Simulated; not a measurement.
## What is wrong with this input? (MnPt₃)

Intended: MnPt₃, r2SCAN, plane waves and PAW. The input:

```yaml
crystal:
  lattice:
    - [3.897, 0.0, 0.0]
    - [0.0, 3.897, 0.0]
    - [0.0, 0.0, 3.897]
  atoms:
    - { symbol: Mn, position: [0.0, 0.0, 0.0], spin: 4.44 }
    - { symbol: Pt, position: [0.0, 0.5, 0.5], spin: 0.21 }
    - { symbol: Pt, position: [0.5, 0.0, 0.5], spin: 0.21 }
    - { symbol: Pt, position: [0.5, 0.5, 0.0], spin: 0.21 }
basis:
  ecutwfc: 130
kpoints:
  mp_grid: { grid: [12, 12, 12] }
hamiltonian:
  xc: r2scan
scf:
  occupations: { method: gaussian, width: 0.1 }
  max_iter: 79
output:
  forces: true
  stress: true
  eigenvalues: true
  populations: true
magnetization:
  spin_polarized: true
```

Command:

```bash
dft run input.yaml --threads 1 --pin off --max-ram 2560MiB --backend cpu --events-out ev --progress --plain --runs-dir out
```

From the log (HF is the Harris–Foulkes energy, dr2 the density residual in eV):

```text
PAW frozen core: Mn, regenerated for the run's functional (the file was generated under x = pbe(κ = 0.804, μ = 0.2195), c = pbe(β = 0.0667))
PAW frozen core: Pt, regenerated for the run's functional (the file was generated under x = pbe(κ = 0.804, μ = 0.2195), c = pbe(β = 0.0667))
Initial density: superposition of atomic densities
Starting moments: Σ|m| = 5.07 μB on 4 of 4 sites
SCF iter   1: HF=-41293.394262 eV  Δρ=4.39e-1 (↑4.39e-1 ↓3.05e-1) dr2=2.24e2  dr2_τ=8.49e0  dr2_m=9.27e0  M=2.758 μB ∫|m|=3.011 μB
spin=Collinear: Kerker preconditioning applied to the charge; magnetization (m = ρ↑ − ρ↓) channel mixes plain (no charge-response kernel on spin).
SCF iter   2: HF=-41194.113781 eV  Δρ=2.73e-1 (↑2.73e-1 ↓2.39e-1) dr2=1.21e2  dr2_τ=9.10e-1  dr2_m=7.97e-1  M=2.649 μB ∫|m|=2.977 μB  κ⁻¹=1.0e0(r=1)
SCF iter   3: HF=-41124.883075 eV  Δρ=1.11e-1 (↑1.11e-1 ↓1.08e-1) dr2=2.70e1  dr2_τ=1.16e-1  dr2_m=8.42e-1  M=2.159 μB ∫|m|=2.500 μB  κ⁻¹=8.4e-2(r=2)
SCF iter   4: HF=-41123.445171 eV  Δρ=5.90e-2 (↑5.82e-2 ↓5.90e-2) dr2=1.11e1  dr2_τ=1.22e-2  dr2_m=2.45e-2  M=1.634 μB ∫|m|=1.936 μB  κ⁻¹=2.8e-2(r=3)
   ...
SCF iter  23: HF=-41132.181915 eV  Δρ=1.27e-6 (↑1.27e-6 ↓1.02e-6) dr2=1.88e-9  dr2_τ=4.01e-11  dr2_m=3.12e-10  M=-0.000 μB ∫|m|=0.000 μB  κ⁻¹=2.4e-7(r=8)
SCF iter  24: HF=-41132.181915 eV  Δρ=5.98e-7 (↑5.00e-7 ↓5.98e-7) dr2=1.59e-10  dr2_τ=5.12e-12  dr2_m=7.68e-11  M=-0.000 μB ∫|m|=0.000 μB  κ⁻¹=4.9e-6(r=8)
SCF iter  25: F=-41132.181915 eV  HF=-41132.181915 eV  Δρ=1.13e-6 (↑1.02e-6 ↓1.13e-6) dr2=3.83e-9  dr2_τ=3.18e-11  dr2_m=3.96e-12  M=-0.000 μB ∫|m|=0.000 μB
SCF 1 converged in 25 iterations: F = -41132.181915 eV  dr2 = 3.83e-9
WARN: the starting moments were not kept: the SCF closed with an absolute magnetisation of 3.5e-6 μB, where they sum to 5.07 μB in size (4 sites). That is at most 0.1 of that sum. Measured as dr2_m measures the in/out step, that magnetisation stands 2.7e-12 eV from none, at or under the dr2_threshold of 1.0e-7 eV: it is no larger than a step whose dr2_m would equal this threshold. The system may hold no moment …
this state was not tested for a lower state beside it, because the mixer in use, unlike msr1, does not test its closes by its own steps (another_mixer; see scf.mixing.algorithm and scf.lower_state_search)
SCF converged after 25 iterations
Magnetization: -0.0000 μB (34.5000 up, 34.5000 down)
Absolute magnetization: 0.0000 μB (∫|ρ↑−ρ↓|, with the PAW one-centre terms)
Per-site moments (μB) at R_I (Å): [(-1.9254e-6, 1.1366), (1.8088e-7, 1.1366), (1.8088e-7, 1.1366), (1.8088e-7, 1.1366)]
Free energy (F): -41132.181915 eV
E sigma→0 (E₀):  -41132.177856 eV
Entropy (-TS):   -0.008118 eV (-2.029 meV/atom)
Fermi energy:    25.223922 eV
--- Forces (eV/Å), atoms counted from 1 ---
  atom   1  Mn    -0.00000000     0.00000000     0.00000000
  atom   2  Pt     0.00000000    -0.00000000     0.00000000
  atom   3  Pt     0.00000000    -0.00000000     0.00000000
  atom   4  Pt     0.00000000     0.00000000     0.00000000
--- Stress (GPa, compression-positive) ---
      -80.538189       0.000000       0.000000
        0.000000     -80.538189       0.000000
        0.000000       0.000000     -80.538189
  P = ⅓ Tr σ = -80.5382 GPa (-805.382 kbar)
```

Problem. Which fault does the input hold?
A. A cutoff far under the potentials' need
B. An SCF threshold too tight for the iterations allowed
C. An unconverged density accepted at the iteration limit
D. No spin polarisation on a magnet
E. A total moment locked at a wrong value

Solution. A. The plane waves can't represent the pseudo-wavefunctions. The cure is the recommended cutoff.

Fix (which also takes the iteration limit and starting moments of the reference run):

```diff
 crystal:
   atoms:
-    - { symbol: Mn, position: [0.0, 0.0, 0.0], spin: 4.44 }
-    - { symbol: Pt, position: [0.0, 0.5, 0.5], spin: 0.21 }
-    - { symbol: Pt, position: [0.5, 0.0, 0.5], spin: 0.21 }
-    - { symbol: Pt, position: [0.5, 0.5, 0.0], spin: 0.21 }
+    - { symbol: Mn, position: [0.0, 0.0, 0.0], spin: 4.45 }
+    - { symbol: Pt, position: [0.0, 0.5, 0.5], spin: 0.27 }
+    - { symbol: Pt, position: [0.5, 0.0, 0.5], spin: 0.27 }
+    - { symbol: Pt, position: [0.5, 0.5, 0.0], spin: 0.27 }
 basis:
-  ecutwfc: 130
+  ecutwfc: 500
 scf:
-  max_iter: 79
```

The mended run converges, with a pressure of 2.13 GPa, no gap, site moments (μB) Mn +4.04, Pt +0.19 (×3). The faulty run's energy lay 96.06 eV per atom higher. The faulty run also carried warnings: seeded moment not kept; stability check not made.

The mended run took 39 s on 1 thread of AMD EPYC 9R45 96-Core Processor (Zen 5), on a shared host, peak memory 0.82 GiB.